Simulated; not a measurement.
# ThAs: energy and pressure over a range of volumes

Aim: scale the cell of ThAs up and down at fixed shape and fractional positions, and get the equilibrium volume and bulk modulus with LAPW, PAW and all-electron datasets made for the crystal.

Method: DFT PBE, scalar-relativistic.

## 1. Starting point

The structure is cubic, space group Fm-3m (No. 225). The conventional cell has a = 5.972 Å, b = 5.972 Å, c = 5.972 Å, α = 90.00°, β = 90.00°, γ = 90.00°. Around Th (site symmetry m-3m) lie 6 As at 2.99 Å. As (site symmetry m-3m) is surrounded by 6 Th at 2.99 Å.

As a file:

```cif
data_structure
_symmetry_space_group_name_H-M 'Fm-3m'
_symmetry_Int_Tables_number 225
_cell_length_a 5.9720
_cell_length_b 5.9720
_cell_length_c 5.9720
_cell_angle_alpha 90.000
_cell_angle_beta 90.000
_cell_angle_gamma 90.000
_cell_volume 212.99
loop_
_atom_site_label
_atom_site_type_symbol
_atom_site_symmetry_multiplicity
_atom_site_Wyckoff_symbol
_atom_site_fract_x
_atom_site_fract_y
_atom_site_fract_z
_atom_site_occupancy
Th1 Th 4 a 0.00000 0.00000 0.00000 1
As1 As 4 b 0.50000 0.00000 0.00000 1
```

The file gives the conventional cell by its symmetry; the runs use the cell typed in the input.

Structure: COD 9008741, as refined from experiment and not relaxed.

Atoms are numbered in the order of the input: Th1, As2.

## 2. Volume × 0.9405, LAPW

Input file input.yaml:

```yaml
crystal:
  lattice:
    - [0.0, 2.9255626535, 2.9255626535]
    - [2.9255626535, 0.0, 2.9255626535]
    - [2.9255626535, 2.9255626535, 0.0]
  atoms:
    - { symbol: Th, position: [0.0, 0.0, 0.0] }
    - { symbol: As, position: [0.5, 0.5, 0.5] }
kpoints:
  mp_grid: { grid: [11, 11, 11] }
scf:
  occupations: { method: fermi_dirac, width: 0.08 }
hamiltonian:
  xc: pbe
  pseudopotentials: { kind: all_electron, lapw: { basis_error: 0.001 } }
output:
  forces: true
  stress: true
  eigenvalues: true
```

On the command line:

```bash
dft run input.yaml --threads 1 --pin off --max-ram 2048MiB --backend cpu --events-out ev --progress --plain --runs-dir out
```

The program printed (excerpt; [...] marks lines left out):

```text
LAPW: plane waves up to 7.256 Å⁻¹, error target 1.0e-3 eV per atom; small_component_spin mean_spin; As in spheres of 1.434 Å, 23 of its electrons in bands, Dirac shells []; Th in spheres of 1.492 Å, 30 of its electrons in bands, Dirac shells []
[...]
Pseudopotentials: kind: all_electron
Pseudopotential: Th, LAPW, valence charge 30, Koelling and Harmon's equation, gaussian nucleus
Pseudopotential: As, LAPW, valence charge 23, Koelling and Harmon's equation, gaussian nucleus
Functional definition: PBE
[...]
Crystal: 2 atoms, lattice volume = 50.079 Å³
Basis set: ecut = 200.59246653582838 eV, 331 PW (Γ), exchange–correlation at level 2
Bands: 32, of which v1, the nominal top of the filled ones, is band 27 counted from 1 (26 counted from 0)
Symmetry: 48 space group operations
Space group: Fm-3m (ITA 225), of the structure as read, at distance tolerance 3.7e-5 Å
k-points: 56 of 1331
[...]
SCF iter   1: F=—  HF=-780829.529745 eV  |F-HF|=—  |Δ(HF+E_count)|=         —  Δρ=2.26e-2  dr2=4.95e-1  ethr=9.34e-4  ⟨swp⟩=2.1  Hψ=11652  notcnv=0
[...]
the basis was enlarged: its passes take 122.6 KiB over the memory plan, 1 of 1 planned eigensolver slots
[...]
SCF iter   9: F=-780829.403276 eV  HF=-780829.403276 eV  |F-HF|=2.10e-8  |Δ(HF+E_count)|=   2.80e-7  Δρ=1.01e-5  dr2=4.93e-8  ethr=3.66e-9  ⟨swp⟩=3.0  Hψ=5659  notcnv=0
[...]
SCF converged after 9 iterations
Free energy (F): -780829.403276 eV
[...]
E sigma→0 (E₀):  -780829.389915 eV
Entropy (-TS):   -0.026722 eV (-13.361 meV/atom)
Fermi energy:    18.593918 eV
[...]
--- Forces (eV/Å), atoms counted from 1 ---
  atom   1  Th     0.00000000     0.00000000     0.00000000
  atom   2  As     0.00000000    -0.00000000    -0.00000000
[...]
--- Stress (GPa, compression-positive) ---
        9.709777      -0.000000      -0.000000
       -0.000000       9.709777      -0.000000
       -0.000000      -0.000000       9.709777
  P = ⅓ Tr σ = 9.7098 GPa (97.098 kbar)
--- Band table (eV; the first three rows and the last of 56) ---
[...]
```

It took 6.5 s on 1 thread of AMD EPYC 9R45 (Zen 5), shared host; peak memory 0.41 GiB.

This run gives: pressure 9.71 GPa; no gap.

## 3. Volume × 0.9405, PAW

Changes to input.yaml since step 2:

```diff
@@ -14,3 +14,3 @@
   xc: pbe
-  pseudopotentials: { kind: all_electron, lapw: { basis_error: 0.001 } }
+  pseudopotentials: { kind: paw }
 output:
@@ -19 +19,2 @@
   eigenvalues: true
+  efg: { contact_densities: true }
```

On the command line:

```bash
dft run input.yaml --threads 1 --pin off --max-ram 2048MiB --backend cpu --events-out ev --progress --plain --runs-dir out
```

The program printed (excerpt; [...] marks lines left out):

```text
Th: output.efg is read without spin–orbit coupling, which moves field gradients at and beside such atoms by some per cent and up to a factor of two; PAW files take it under magnetization.noncollinear and magnetization.spin_orbit
[...]
Pseudopotentials: kind: paw
Pseudopotential: Th, paw, valence charge 12, recommended cutoff 420 eV (normal)
Pseudopotential: As, paw, valence charge 15, recommended cutoff 420 eV (normal)
Functional definition: PBE
[...]
Crystal: 2 atoms, lattice volume = 50.079 Å³
Basis set: ecut = 420 eV, 941 PW (Γ), exchange–correlation on 60×60×60 points (8 copies of the dense FFT grid, shifted against one another)
Bands: 18, of which v1, the nominal top of the filled ones, is band 14 counted from 1 (13 counted from 0)
Symmetry: 48 space group operations
Space group: Fm-3m (ITA 225), of the structure as read, at distance tolerance 3.7e-5 Å
k-points: 56 of 1331
[...]
  atom   1  Th    -0.00000000     0.00000000     0.00000000
  atom   2  As     0.00000000    -0.00000000     0.00000000
[...]
--- Stress (GPa, compression-positive) ---
        9.656184       0.000000       0.000000
       -0.000000       9.656184      -0.000000
       -0.000000       0.000000       9.656184
  P = ⅓ Tr σ = 9.6562 GPa (96.562 kbar)
--- PAW observables at the nuclei: V_zz in 10²¹ V/m², potentials from the cell's mean, atoms counted from 1 ---
  atom   1  Th V_zz =    -0.000000   η = 0.0000   by run symmetry: forbidden
            electrostatic potential = -20420.023661 V   contact ρ = 31074658.159874 e/Å³
  atom   2  As V_zz =    -0.000000   η = 0.0000   by run symmetry: forbidden
            electrostatic potential = -4523.931444 V   contact ρ = 235490.339820 e/Å³
--- Band table (eV; the first three rows and the last of 56) ---
  k-point 0: bands = ["-24.6960", "-20.2576", "-20.2576", "-20.2351", "-20.2351", "-20.2351", "-2.4581", "-2.4581", "-2.4581", "3.0749", "13.2884", "13.2884", "13.2884", "15.0173", "15.0173", "15.0173", "16.0272", "16.2985"]
[...]
```

Run time: 2.9 s. Hardware: 1 thread of AMD EPYC 9R45 (Zen 5), shared host; peak memory 0.52 GiB.

This run gives: pressure 9.66 GPa; no gap.

## 4. Volume × 0.9405, crystal datasets

Changes to input.yaml since step 3:

```diff
@@ -14,3 +14,3 @@
   xc: pbe
-  pseudopotentials: { kind: paw }
+  pseudopotentials: { kind: all_electron, datasets: crystal }
 output:
```

On the command line:

```bash
dft run input.yaml --threads 1 --pin off --max-ram 2048MiB --backend cpu --events-out ev --progress --plain --runs-dir out
```

The program printed (excerpt; [...] marks lines left out):

```text
[...]
Th: output.efg is read without spin–orbit coupling, which moves field gradients at and beside such atoms by some per cent and up to a factor of two; PAW files take it under magnetization.noncollinear and magnetization.spin_orbit
[...]
Pseudopotentials: kind: all_electron
Pseudopotential: Th, paw, valence charge 12, recommended cutoff 300 eV (normal), Koelling and Harmon's equation, gaussian nucleus
Pseudopotential: As, paw, valence charge 15, recommended cutoff 300 eV (normal), Koelling and Harmon's equation, gaussian nucleus
Functional definition: PBE
[...]
Crystal: 2 atoms, lattice volume = 50.079 Å³
Basis set: ecut = 300 eV, 609 PW (Γ), exchange–correlation on 48×48×48 points (8 copies of the dense FFT grid, shifted against one another)
Bands: 18, of which v1, the nominal top of the filled ones, is band 14 counted from 1 (13 counted from 0)
Symmetry: 48 space group operations
[...]
  atom   1  Th    -0.00000000     0.00000000     0.00000000
  atom   2  As     0.00000000    -0.00000000    -0.00000000
[...]
--- Stress (GPa, compression-positive) ---
        9.705224       0.000000       0.000000
        0.000000       9.705224       0.000000
       -0.000000      -0.000000       9.705224
  P = ⅓ Tr σ = 9.7052 GPa (97.052 kbar)
--- PAW observables at the nuclei: V_zz in 10²¹ V/m², potentials from the cell's mean, atoms counted from 1 ---
  atom   1  Th V_zz =    +0.000000   η = 0.0000   by run symmetry: forbidden
            electrostatic potential = -20420.128556 V   contact ρ = 31047119.829479 e/Å³
  atom   2  As V_zz =    -0.000000   η = 0.0000   by run symmetry: forbidden
            electrostatic potential = -4523.838364 V   contact ρ = 235561.675291 e/Å³
--- Band table (eV; the first three rows and the last of 56) ---
  k-point 0: bands = ["-20.9534", "-16.5334", "-16.5334", "-16.5110", "-16.5110", "-16.5110", "1.2814", "1.2814", "1.2814", "6.8113", "17.0257", "17.0257", "17.0257", "18.7532", "18.7532", "18.7532", "19.7682"]
[...]
```

Wall time 6.9 s (1 thread of AMD EPYC 9R45 (Zen 5), shared host); peak memory 0.63 GiB.

In short: pressure 9.71 GPa; no gap.

## 5. Volume × 0.97, LAPW

Input file input.yaml:

```yaml
crystal:
  lattice:
    - [0.0, 2.9558363216, 2.9558363216]
    - [2.9558363216, 0.0, 2.9558363216]
    - [2.9558363216, 2.9558363216, 0.0]
  atoms:
    - { symbol: Th, position: [0.0, 0.0, 0.0] }
    - { symbol: As, position: [0.5, 0.5, 0.5] }
kpoints:
  mp_grid: { grid: [11, 11, 11] }
scf:
  occupations: { method: fermi_dirac, width: 0.08 }
hamiltonian:
  xc: pbe
  pseudopotentials: { kind: all_electron, lapw: { basis_error: 0.001 } }
output:
  forces: true
  stress: true
  eigenvalues: true
```

On the command line:

```bash
dft run input.yaml --threads 1 --pin off --max-ram 2048MiB --backend cpu --events-out ev --progress --plain --runs-dir out
```

The program printed (excerpt; [...] marks lines left out):

```text
LAPW: plane waves up to 7.152 Å⁻¹, error target 1.0e-3 eV per atom; small_component_spin mean_spin; As in spheres of 1.448 Å, 23 of its electrons in bands, Dirac shells []; Th in spheres of 1.507 Å, 30 of its electrons in bands, Dirac shells []
[...]
Pseudopotentials: kind: all_electron
Pseudopotential: Th, LAPW, valence charge 30, Koelling and Harmon's equation, gaussian nucleus
Pseudopotential: As, LAPW, valence charge 23, Koelling and Harmon's equation, gaussian nucleus
Functional definition: PBE
[...]
Crystal: 2 atoms, lattice volume = 51.650 Å³
Basis set: ecut = 194.8977998055823 eV, 331 PW (Γ), exchange–correlation at level 2
Bands: 32, of which v1, the nominal top of the filled ones, is band 27 counted from 1 (26 counted from 0)
Symmetry: 48 space group operations
Space group: Fm-3m (ITA 225), of the structure as read, at distance tolerance 3.7e-5 Å
k-points: 56 of 1331
[...]
SCF iter   1: F=—  HF=-780829.608366 eV  |F-HF|=—  |Δ(HF+E_count)|=         —  Δρ=2.24e-2  dr2=5.21e-1  ethr=9.84e-4  ⟨swp⟩=2.0  Hψ=11614  notcnv=0
[...]
the basis was enlarged: its passes take 117.8 KiB over the memory plan, 1 of 1 planned eigensolver slots
[...]
SCF iter   9: F=-780829.477941 eV  HF=-780829.477941 eV  |F-HF|=2.83e-8  |Δ(HF+E_count)|=   2.01e-7  Δρ=1.18e-5  dr2=7.89e-8  ethr=2.66e-9  ⟨swp⟩=3.0  Hψ=5680  notcnv=0
[...]
SCF converged after 9 iterations
Free energy (F): -780829.477941 eV
[...]
E sigma→0 (E₀):  -780829.464253 eV
Entropy (-TS):   -0.027376 eV (-13.688 meV/atom)
Fermi energy:    17.999533 eV
[...]
--- Forces (eV/Å), atoms counted from 1 ---
  atom   1  Th    -0.00000000     0.00000000     0.00000000
  atom   2  As     0.00000000    -0.00000000     0.00000000
[...]
--- Stress (GPa, compression-positive) ---
        5.639191       0.000000       0.000000
        0.000000       5.639191       0.000000
        0.000000       0.000000       5.639191
  P = ⅓ Tr σ = 5.6392 GPa (56.392 kbar)
--- Band table (eV; the first three rows and the last of 56) ---
[...]
```

Wall time 6.4 s (1 thread of AMD EPYC 9R45 (Zen 5), shared host); peak memory 0.41 GiB.

In short: pressure 5.64 GPa; no gap.

## 6. Volume × 0.97, PAW

Changes to input.yaml since step 5:

```diff
@@ -14,3 +14,3 @@
   xc: pbe
-  pseudopotentials: { kind: all_electron, lapw: { basis_error: 0.001 } }
+  pseudopotentials: { kind: paw }
 output:
@@ -19 +19,2 @@
   eigenvalues: true
+  efg: { contact_densities: true }
```

On the command line:

```bash
dft run input.yaml --threads 1 --pin off --max-ram 2048MiB --backend cpu --events-out ev --progress --plain --runs-dir out
```

The program printed (excerpt; [...] marks lines left out):

```text
Th: output.efg is read without spin–orbit coupling, which moves field gradients at and beside such atoms by some per cent and up to a factor of two; PAW files take it under magnetization.noncollinear and magnetization.spin_orbit
[...]
Pseudopotentials: kind: paw
Pseudopotential: Th, paw, valence charge 12, recommended cutoff 420 eV (normal)
Pseudopotential: As, paw, valence charge 15, recommended cutoff 420 eV (normal)
Functional definition: PBE
[...]
Crystal: 2 atoms, lattice volume = 51.650 Å³
Basis set: ecut = 420 eV, 965 PW (Γ), exchange–correlation on 60×60×60 points (8 copies of the dense FFT grid, shifted against one another)
Bands: 18, of which v1, the nominal top of the filled ones, is band 14 counted from 1 (13 counted from 0)
Symmetry: 48 space group operations
Space group: Fm-3m (ITA 225), of the structure as read, at distance tolerance 3.7e-5 Å
k-points: 56 of 1331
[...]
  atom   1  Th    -0.00000000    -0.00000000    -0.00000000
  atom   2  As     0.00000000    -0.00000000     0.00000000
[...]
--- Stress (GPa, compression-positive) ---
        5.588663      -0.000000       0.000000
       -0.000000       5.588663       0.000000
        0.000000       0.000000       5.588663
  P = ⅓ Tr σ = 5.5887 GPa (55.887 kbar)
--- PAW observables at the nuclei: V_zz in 10²¹ V/m², potentials from the cell's mean, atoms counted from 1 ---
  atom   1  Th V_zz =    -0.000000   η = 0.0000   by run symmetry: forbidden
            electrostatic potential = -20419.221586 V   contact ρ = 31074651.596533 e/Å³
  atom   2  As V_zz =    +0.000000   η = 0.0000   by run symmetry: forbidden
            electrostatic potential = -4523.282162 V   contact ρ = 235490.218971 e/Å³
--- Band table (eV; the first three rows and the last of 56) ---
  k-point 0: bands = ["-25.3068", "-20.7620", "-20.7620", "-20.7413", "-20.7413", "-20.7413", "-3.0607", "-3.0607", "-3.0607", "2.6700", "12.8065", "12.8065", "12.8065", "14.5369", "14.5369", "14.5369", "15.5035", "15.7560"]
[...]
```

It took 2.9 s on 1 thread of AMD EPYC 9R45 (Zen 5), shared host; peak memory 0.52 GiB.

Read from it: pressure 5.59 GPa; no gap.

## 7. Volume × 1.03, LAPW

Input file input.yaml:

```yaml
crystal:
  lattice:
    - [0.0, 3.0155662793, 3.0155662793]
    - [3.0155662793, 0.0, 3.0155662793]
    - [3.0155662793, 3.0155662793, 0.0]
  atoms:
    - { symbol: Th, position: [0.0, 0.0, 0.0] }
    - { symbol: As, position: [0.5, 0.5, 0.5] }
kpoints:
  mp_grid: { grid: [11, 11, 11] }
scf:
  occupations: { method: fermi_dirac, width: 0.08 }
hamiltonian:
  xc: pbe
  pseudopotentials: { kind: all_electron, lapw: { basis_error: 0.001 } }
output:
  forces: true
  stress: true
  eigenvalues: true
```

On the command line:

```bash
dft run input.yaml --threads 1 --pin off --max-ram 2048MiB --backend cpu --events-out ev --progress --plain --runs-dir out
```

The program printed (excerpt; [...] marks lines left out):

```text
LAPW: plane waves up to 6.957 Å⁻¹, error target 1.0e-3 eV per atom; small_component_spin mean_spin; As in spheres of 1.477 Å, 23 of its electrons in bands, Dirac shells []; Th in spheres of 1.539 Å, 30 of its electrons in bands, Dirac shells []
[...]
Pseudopotentials: kind: all_electron
Pseudopotential: Th, LAPW, valence charge 30, Koelling and Harmon's equation, gaussian nucleus
Pseudopotential: As, LAPW, valence charge 23, Koelling and Harmon's equation, gaussian nucleus
Functional definition: PBE
[...]
Crystal: 2 atoms, lattice volume = 54.845 Å³
Basis set: ecut = 184.3888989610357 eV, 331 PW (Γ), exchange–correlation at level 2
Bands: 32, of which v1, the nominal top of the filled ones, is band 27 counted from 1 (26 counted from 0)
Symmetry: 48 space group operations
Space group: Fm-3m (ITA 225), of the structure as read, at distance tolerance 3.8e-5 Å
k-points: 56 of 1331
[...]
SCF iter   1: F=—  HF=-780829.661956 eV  |F-HF|=—  |Δ(HF+E_count)|=         —  Δρ=2.23e-2  dr2=5.82e-1  ethr=1.10e-3  ⟨swp⟩=2.0  Hψ=11522  notcnv=0
[...]
the basis was enlarged: its passes take 54.4 KiB over the memory plan, 1 of 1 planned eigensolver slots
[...]
SCF iter  10: F=-780829.521440 eV  HF=-780829.521440 eV  |F-HF|=2.19e-8  |Δ(HF+E_count)|=   5.67e-8  Δρ=5.64e-6  dr2=3.95e-8  ethr=2.73e-10  ⟨swp⟩=3.0  Hψ=5699  notcnv=0
[...]
SCF converged after 10 iterations
Free energy (F): -780829.521440 eV
[...]
E sigma→0 (E₀):  -780829.506982 eV
Entropy (-TS):   -0.028915 eV (-14.457 meV/atom)
Fermi energy:    16.886178 eV
[...]
--- Forces (eV/Å), atoms counted from 1 ---
  atom   1  Th    -0.00000000     0.00000000     0.00000000
  atom   2  As     0.00000000     0.00000000     0.00000000
[...]
--- Stress (GPa, compression-positive) ---
       -0.919868       0.000000      -0.000000
        0.000000      -0.919868       0.000000
       -0.000000       0.000000      -0.919868
  P = ⅓ Tr σ = -0.9199 GPa (-9.199 kbar)
--- Band table (eV; the first three rows and the last of 56) ---
[...]
```

Run time: 6.9 s. Hardware: 1 thread of AMD EPYC 9R45 (Zen 5), shared host; peak memory 0.41 GiB.

This run gives: pressure -0.92 GPa; no gap.

## 8. Volume × 1.03, PAW

Changes to input.yaml since step 7:

```diff
@@ -14,3 +14,3 @@
   xc: pbe
-  pseudopotentials: { kind: all_electron, lapw: { basis_error: 0.001 } }
+  pseudopotentials: { kind: paw }
 output:
@@ -19 +19,2 @@
   eigenvalues: true
+  efg: { contact_densities: true }
```

On the command line:

```bash
dft run input.yaml --threads 1 --pin off --max-ram 2048MiB --backend cpu --events-out ev --progress --plain --runs-dir out
```

The program printed (excerpt; [...] marks lines left out):

```text
Th: output.efg is read without spin–orbit coupling, which moves field gradients at and beside such atoms by some per cent and up to a factor of two; PAW files take it under magnetization.noncollinear and magnetization.spin_orbit
[...]
Pseudopotentials: kind: paw
Pseudopotential: Th, paw, valence charge 12, recommended cutoff 420 eV (normal)
Pseudopotential: As, paw, valence charge 15, recommended cutoff 420 eV (normal)
Functional definition: PBE
[...]
Crystal: 2 atoms, lattice volume = 54.845 Å³
Basis set: ecut = 420 eV, 1067 PW (Γ), exchange–correlation on 60×60×60 points (8 copies of the dense FFT grid, shifted against one another)
Bands: 18, of which v1, the nominal top of the filled ones, is band 14 counted from 1 (13 counted from 0)
Symmetry: 48 space group operations
Space group: Fm-3m (ITA 225), of the structure as read, at distance tolerance 3.8e-5 Å
k-points: 56 of 1331
[...]
  atom   1  Th    -0.00000000     0.00000000     0.00000000
  atom   2  As     0.00000000    -0.00000000     0.00000000
[...]
--- Stress (GPa, compression-positive) ---
       -0.963137       0.000000      -0.000000
       -0.000000      -0.963137       0.000000
        0.000000      -0.000000      -0.963137
  P = ⅓ Tr σ = -0.9631 GPa (-9.631 kbar)
--- PAW observables at the nuclei: V_zz in 10²¹ V/m², potentials from the cell's mean, atoms counted from 1 ---
  atom   1  Th V_zz =    -0.000000   η = 0.0000   by run symmetry: forbidden
            electrostatic potential = -20417.731329 V   contact ρ = 31074639.527355 e/Å³
  atom   2  As V_zz =    +0.000000   η = 0.0000   by run symmetry: forbidden
            electrostatic potential = -4522.067842 V   contact ρ = 235490.300243 e/Å³
--- Band table (eV; the first three rows and the last of 56) ---
  k-point 0: bands = ["-26.4568", "-21.7102", "-21.7102", "-21.6924", "-21.6924", "-21.6924", "-4.1934", "-4.1934", "-4.1934", "1.9205", "11.9070", "11.9070", "11.9070", "13.6354", "13.6354", "13.6354", "14.5112", "14.7412"]
[...]
```

It took 3 s on 1 thread of AMD EPYC 9R45 (Zen 5), shared host; peak memory 0.52 GiB.

This run gives: pressure -0.96 GPa; no gap.

(Continued in part 2 of 2.)
